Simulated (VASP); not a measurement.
Crystal: ZrSiTe.

```
Te Zr Si
1.0
     3.69000    0.00000    0.00000
     0.00000    3.69000    0.00000
     0.00000    0.00000    9.56000
Te Zr Si
2 2 2
Direct
  0.50000 0.00000 0.36000
  0.00000 0.50000 0.64000
  0.50000 0.00000 0.77000
  0.00000 0.50000 0.23000
  0.50000 0.50000 0.00000
  0.00000 0.00000 0.00000
```

* Program: VASP 6.6.1
* Task: single point
* Functional: PBE
* Potentials or basis: VASP PAW PBE potentials, release 64 (Te, Zr_sv, Si)
* Cutoff: 520 eV
* k mesh: 7 × 7 × 3
* Occupations: fermi-dirac, width 0.05 eV
* Spin: no spin polarisation

On this cell: pressure 1.0 GPa; largest force 1.089 eV/Å; band gap on the k mesh none (metal or under the smearing width).

The same run follows on a disturbed copy (atoms moved at random, drawn with an rms of 0.05 Å):

```xyz
6
Lattice="3.6900 0.0000 0.0000 0.0000 3.6900 0.0000 0.0000 0.0000 9.5600" Properties=species:S:1:pos:R:3 pbc="T T T"
Te    1.8168    0.0351    3.4890
Te    0.0157    1.8250    6.0699
Zr    1.8591   -0.0570    7.3243
Zr    0.0142    1.8910    2.1366
Si    1.8286    1.8694   -0.0177
Si   -0.0164    0.0290   -0.0125
```

Question: What does the disturbed cell give?

Answer: The energy (extrapolated to zero smearing) moves by +0.7 meV/atom; pressure 0.4 GPa; largest force 1.151 eV/Å; band gap on the k mesh none (metal or under the smearing width).

Forces on the atoms (eV/Å):
```
Te   0.284  0.019 -0.253
Te  -0.047 -0.207 -0.132
Zr  -0.059  0.493  1.038
Zr  -0.332 -0.162 -0.282
Si   0.072 -0.062 -0.158
Si   0.081 -0.081 -0.214
```

Stress tensor (GPa, compression positive):
```
 1.30  0.02  0.31
 0.02  1.36 -0.40
 0.31 -0.40 -1.34
```

Caveats: forces of over 1 eV/Å show positions far from the minimum, so gaps and moduli don't describe the material at rest (some runs).

Of two timed runs behind this (PBE single point; inputs of 6 atoms), the shorter needed 50 s of wall time and the longer 3.3 min, on one MPI rank of Intel Xeon 6975P-C (Granite Rapids). Launch command: `mpirun -np 1 vasp_std > vasp.out`. The hosts were shared with other jobs, which can slow a run.
